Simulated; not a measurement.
Input of a run:

Contents of input.yaml:

```yaml
crystal:
  lattice:
    - [1.3535998424, 0.7815012334, 4.2296453483]
    - [-1.3535998424, 0.7815012334, 4.2296453483]
    - [0.0, -1.5630024668, 4.2296453483]
  atoms:
    - { symbol: Pt, position: [0.5, 0.5, 0.5] }
    - { symbol: Ni, position: [0.0, 0.0, 0.0], spin: 1.0 }
hamiltonian:
  xc: pbesol
  pseudopotentials: { kind: paw }
magnetization:
  spin_polarized: true
kpoints:
  mp_grid: { grid: [10, 10, 10] }
scf:
  occupations: { method: fermi_dirac, width: 0.05 }
output:
  forces: true
  stress: true
elastic:
  mode: clamped_ion
  stencil: two_point
```

Potentials or basis: built-in PAW.

Launch:

```bash
$ dft run input.yaml --threads 2 --pin off --max-ram 5632MiB --backend cpu --events-out ev --progress --plain --runs-dir out
```

(1) What does it give for the Voigt bulk modulus?

(2) What does it give for the site moments?

(3) What does it give for the pressure?

(4) Predict the absolute moment.

Results:

(1) 213 GPa.

(2) Pt +0.25; Ni +0.81 μB.

(3) -7.1 GPa.

(4) 1.12 μB per cell.

Caveat: the cell is more than 3 GPa from zero pressure, which shifts response properties; elastic constants of metals need much finer meshes, so these are rough; the PAW data sets come from PBE, with cores solved anew for the run's functional, which leaves a small shift of forces and pressure.

Run time: the PBEsol elastic-constant run behind this (2 atoms in its input) took 48 s (wall time) on 2 threads of Intel Xeon 6975P-C (Granite Rapids), with a peak memory of 0.65 GiB. The host was shared with other jobs. The program was a development build.
